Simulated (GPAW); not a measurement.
# Bi (C2/m) in GPAW: equation of state with r2SCAN

Aim: the equation of state of Bi with r2SCAN.

Program: GPAW 26.7.0. These are calculated values, not measurements. Logs are shortened: lines on timing, memory, paths and dates and some standing lists are left out, and cuts for length are marked. The log counts tension as positive stress, the text compression.

**1. The structure**

The structure is monoclinic, space group C2/m (No. 12). Conventional cell: a = 6.977 Å, b = 6.265 Å, c = 3.359 Å, α = 90.00°, β = 112.04°, γ = 90.00°. Around Bi (site symmetry m) lie 6 Bi at 3.21 to 3.45 Å.

This isn't the form of Bi at room conditions, which is rhombohedral.

**2. Equation of state, r2SCAN**

File run.py:

```python
from ase import Atoms
from ase.eos import EquationOfState
from ase.io import Trajectory
from ase.units import GPa
from ase.parallel import parprint
from gpaw import GPAW, PW

atoms = Atoms(['Bi', 'Bi'],
              cell=[[3.488598, -3.132578, 0.0],
                    [3.488598, 3.132578, 0.0],
                    [-1.260235, 0.0, 3.11355]],
              scaled_positions=[[0.753061, 0.753061, 0.857382],
                                [0.246939, 0.246939, 0.142618]],
              pbc=True)

traj = Trajectory('eos.traj', 'w')
volumes, energies = [], []
for x in [0.94, 0.96, 0.98, 1.0, 1.02, 1.04, 1.06]:
    a = atoms.copy()
    a.set_cell(atoms.cell * x**(1 / 3), scale_atoms=True)
    calc = GPAW(mode=PW(600),
                xc='MGGA_X_R2SCAN+MGGA_C_R2SCAN',
                kpts={'size': (4, 4, 6), 'gamma': True},
                occupations={'name': 'fermi-dirac', 'width': 0.05},
                nbands=25,
                convergence={'density': 1e-05, 'energy': 1e-05},
                maxiter=150,
                txt=f'eos-{x:.2f}.txt')
    a.calc = calc
    energies.append(a.get_potential_energy(force_consistent=True))
    volumes.append(a.get_volume())
    p = -a.get_stress()[:3].mean() / GPa
    calc.write(f'eos-{x:.2f}.gpw')
    traj.write(a)
    parprint(f'{x:.2f} {volumes[-1]:10.4f} A^3 {energies[-1]:14.6f} eV {p:9.3f} GPa', flush=True)

v0, e0, B = EquationOfState(volumes, energies, eos='birchmurnaghan').fit()
parprint(f'V0 = {v0:.4f} A^3, E0 = {e0:.6f} eV, B0 = {B / GPa:.2f} GPa')
```

Potentials or basis: GPAW PAW data sets (gpaw-data 1.2.1), pw.

The run is started by

```
$ OMP_NUM_THREADS=1 mpirun -n 4 gpaw python run.py
```

Log:

```text
__  _  _
 | _ |_)|_||  |
 |__||  | ||/\| - 26.7.0

Input parameters:
  mode=PW(ecut=600.0),
  convergence={'density': 1e-05, 'energy': 1e-05},
  kpts=MonkhorstPack(size=(4, 4, 6), gamma=True),
  maxiter=150,
  nbands=25,
  occupations=Occupations(name='fermi-dirac', width=0.05),
  xc=XC(name='MGGA_X_R2SCAN+MGGA_C_R2SCAN')

Diagonalizing LCAO Hamiltonian
Converting LCAO to pw mode

             Bi

       Bi

Atoms  # Å, Bohr magnetons
|   | symbol |        x |         y |        z |    initial magnetic moments |
|---|--------|----------|-----------|----------|-----------------------------|
| 0 |     Bi | 4.145739 | -0.000000 | 2.651585 | ( 0.0000,  0.0000,  0.0000) |
| 1 |     Bi | 1.532852 | -0.000000 | 0.441068 | ( 0.0000,  0.0000,  0.0000) |

Unit cell  # Å
| periodic |         x |         y |        z |  lengths |     angles |
|----------|-----------|-----------|----------|----------|------------|
|      yes |  3.465184 | -3.111553 | 0.000000 | 4.657173 | 106.210145 |
|      yes |  3.465184 |  3.111553 | 0.000000 | 4.657173 | 106.210145 |
|      yes | -1.251777 |  0.000000 | 3.092653 | 3.336382 |  83.844351 |

Number of symmetries: 4
Symmetry operations  # r_c * U_cc + t_c -> r_c
|   | kind |            matrix            |
|---|------|------------------------------|
| 0 |  E   |  1, 0, 0,  0, 1, 0,  0, 0, 1 |
| 1 |  σ   |  0, 1, 0,  1, 0, 0,  0, 0, 1 |
| 2 |  C2  |  0,-1, 0, -1, 0, 0,  0, 0,-1 |
| 3 |  i   | -1, 0, 0,  0,-1, 0,  0, 0,-1 |

BZ-sampling:
  Number of BZ points: 96
  Number of IBZ points: 34

  Monkhorst-Pack size: [4, 4, 6]
  Monkhorst-Pack shift: [0.125, 0.125, 0.08333333333333333]

K-points  # in reciprocal-cell coordinates
|     |                                coordinates |     weight |
|-----|--------------------------------------------|------------|
|   0 | (  0.00000000,   0.00000000,   0.00000000) | 0.01041667 |
|   1 | (  0.00000000,   0.00000000,   0.16666667) | 0.02083333 |
|   2 | (  0.00000000,   0.00000000,   0.33333333) | 0.02083333 |
|   3 | (  0.00000000,   0.00000000,   0.50000000) | 0.01041667 |
|   4 | (  0.25000000,  -0.25000000,   0.00000000) | 0.02083333 |
|   5 | (  0.25000000,  -0.25000000,   0.16666667) | 0.04166667 |
|   6 | (  0.25000000,  -0.25000000,   0.33333333) | 0.04166667 |
|   7 | (  0.25000000,  -0.25000000,   0.50000000) | 0.02083333 |
|   8 | (  0.25000000,   0.00000000,  -0.33333333) | 0.04166667 |
|   9 | (  0.25000000,   0.00000000,  -0.16666667) | 0.04166667 |
| ... |                                            |            |
|  33 | (  0.50000000,   0.50000000,   0.50000000) | 0.01041667 |

Plane wave coefficients: 2239
Cutoff: 600.0 eV

Spin-components: 1 (collinear spins)
Bands:           25
Projectors:      12
Spin-degeneracy: 2
Datatype:        complex128

Parallelization:
  kpt:    4
  domain: 1
  band:   1

Density:
  Valence electrons: 30.0
  Components: 1
  Grid points: [27 27 20]
  Charge: 0.0  # |e|

Potential:
  Grid points: [27 27 20]

species:
  Bi:
    name:    Bismuth
    Z:       83.0
    valence: 15
    core:    68
    charge:  0.0  # [|e|]
    compensation charges:
      type: gauss
      rc: 0.38  # [Å]
      lmax: 2
    cutoffs:
      filter: 2.23  # [Å]
      core: 2.33  # [Å]
    projectors
    | kind |    occ | energy [eV] | rcut [Å] |
    |------|--------|-------------|----------|
    |   6s |  2.000 |     -14.385 |    1.286 |
    |   6p |  3.000 |      -4.580 |    1.275 |
    |   5d | 10.000 |     -27.119 |    1.349 |
    |    s |        |      12.827 |    1.286 |
    |    p |        |      22.631 |    1.275 |
    |    d |        |       0.093 |    1.349 |

    Using partial waves for Bi as LCAO basis

Reference energy: -1169696.765905  # eV

eigensolver:
  PPCG
  Converge bands: occupied
  niter=2

density mixing:
  MSR1-Mixer
  Pratt-step length: 0.05
  Maximum mixing coefficient: 0.75
  Old densities: 10
  SVD Regularization: 0.005
  Good broyden scale: 1.0
  Trust region scale: 1.0
  Backstep threshold: 4.0
  History deletion threshold: 6.0
  Fourier metric: weight=20.0, sigma=0.015

occupation numbers:
  Fermi-Dirac:
    width: 0.0500  # eV

poisson solver:
  ecut: 4800.0  # eV

xc functional:
  name: MGGA_X_R2SCAN+MGGA_C_R2SCAN with 2 nearest neighbor stencil

convergence criteria:
[... 6 lines left out ...]
|iter     | |      energy | eigst |  dens |
|---------|-|-------------|-------|-------|
|iter:   1| |  -48.398023 | -0.35 |       |
|iter:   2| |  -43.295505 | -2.07 | -1.77 |
|iter:   3| |  -43.326561 | -2.72 | -1.81 |
|iter:   4| |  -43.350289 | -2.91 | -1.96 |
|iter:   5| |  -43.355388 | -3.30 | -2.11 |
|iter:   6| |  -43.353460 | -4.45 | -2.28 |
|iter:   7| |  -43.353080 | -5.12 | -2.47 |
|iter:   8| |  -43.352876 | -5.75 | -2.61 |
|iter:   9| |  -43.352455 | -4.88 | -2.74 |
|iter:  10| |  -43.352477 | -5.66 | -3.49 |
|iter:  11| |  -43.352478c| -6.88 | -4.04 |
|iter:  12| |  -43.352479c| -7.97c| -5.03c|

Converged in 12 steps
Energy contributions relative to reference atoms: (reference = -1169696.765905)

Energy contributions:
  Kinetic:          36.756039
  Coulomb:         -34.266732
  Zero:             -2.690585
  External:          0.000000
  Xc:              -43.146986
  Entropy:          -0.008428
  Spinorbit:         0.000000
  ----------------------------
  Free energy:     -43.356692
  Extrapolated:    -43.352479

dipole moment: (0.000003, -0.000000, 0.000001)  # |e|*Ang

Fermi level: 6.635
Eigenvalues  # (at kpt = [0.000, 0.000, 0.000])
| band index |      eig [eV] | occ [0-2] |
|------------|---------------|-----------|
|          0 |       -17.277 |     2.000 |
|        ... |               |           |
|          6 |       -17.034 |     2.000 |
|          7 |       -17.019 |     2.000 |
|          8 |       -16.974 |     2.000 |
|          9 |       -16.876 |     2.000 |
|         10 |        -7.059 |     2.000 |
|         11 |        -2.636 |     2.000 |
[... 8 lines left out ...]
|         20 |        15.441 |     0.000 |
|         21 |        16.005 |     0.000 |
|        ... |               |           |
|         24 |        18.042 |     0.000 |

No gap
No difference between direct/indirect transitions

Stress tensor  # eV/Ang^3
|         x |        y |         z |
|-----------|----------|-----------|
| -0.007194 | 0.000000 | -0.001350 |
|  0.000000 | 0.000843 |  0.000000 |
| -0.001350 | 0.000000 |  0.002656 |

# Writing to eos-0.98.gpw (mode='')
```

stdout:

```text
0.94    63.9686 A^3     -43.333110 eV     2.648 GPa
0.96    65.3296 A^3     -43.350100 eV     1.350 GPa
0.98    66.6906 A^3     -43.356692 eV     0.197 GPa
1.00    68.0517 A^3     -43.354050 eV    -0.826 GPa
1.02    69.4127 A^3     -43.343249 eV    -1.728 GPa
1.04    70.7737 A^3     -43.325240 eV    -2.525 GPa
1.06    72.1347 A^3     -43.300930 eV    -3.232 GPa
V0 = 66.9555 A^3, E0 = -43.356860 eV, B0 = 52.06 GPa
```

eos-0.96.txt:

```text
SCF iterations
|iter     | |      energy | eigst |  dens |
|---------|-|-------------|-------|-------|
|iter:   1| |  -48.379253 | -0.33 |       |
|iter:   2| |  -43.290834 | -2.08 | -1.78 |
|iter:   3| |  -43.321109 | -2.71 | -1.81 |
|iter:   4| |  -43.344081 | -2.91 | -1.97 |
|iter:   5| |  -43.348841 | -3.32 | -2.12 |
[... 45 lines left out ...]
|         20 |        15.773 |     0.000 |
|         21 |        16.345 |     0.000 |
|        ... |               |           |
|         24 |        18.350 |     0.000 |

No gap
No difference between direct/indirect transitions

Stress tensor  # eV/Ang^3
|         x |         y |         z |
|-----------|-----------|-----------|
| -0.014227 |  0.000000 | -0.000977 |
|  0.000000 | -0.006226 |  0.000000 |
| -0.000977 |  0.000000 | -0.004835 |

# Writing to eos-0.96.gpw (mode='')
```

Wall time 3.5 min (4 MPI ranks of Arm Neoverse V2, shared host); peak memory 0.81 GiB.

What came out:

- Equilibrium volume: 33.48 Å³/atom (rough: see the caveat)
- Bulk modulus at fixed shape and positions: 52 GPa (rough)

Energy against volume, from the lowest point:
```csv
volume (Å³/atom),energy (meV/atom)
31.984,11.79
32.665,3.30
33.345,0.00
34.026,1.32
34.706,6.72
35.387,15.73
36.067,27.88
```

Caveat: the cell was scaled at fixed shape and fractional positions, which overstates the stiffness of a crystal with free parameters, most of all of layers and chains; the PAW data sets were made with another functional, which shifts forces and pressure a little; spin-orbit coupling is left out, which moves the levels of the heavy elements.
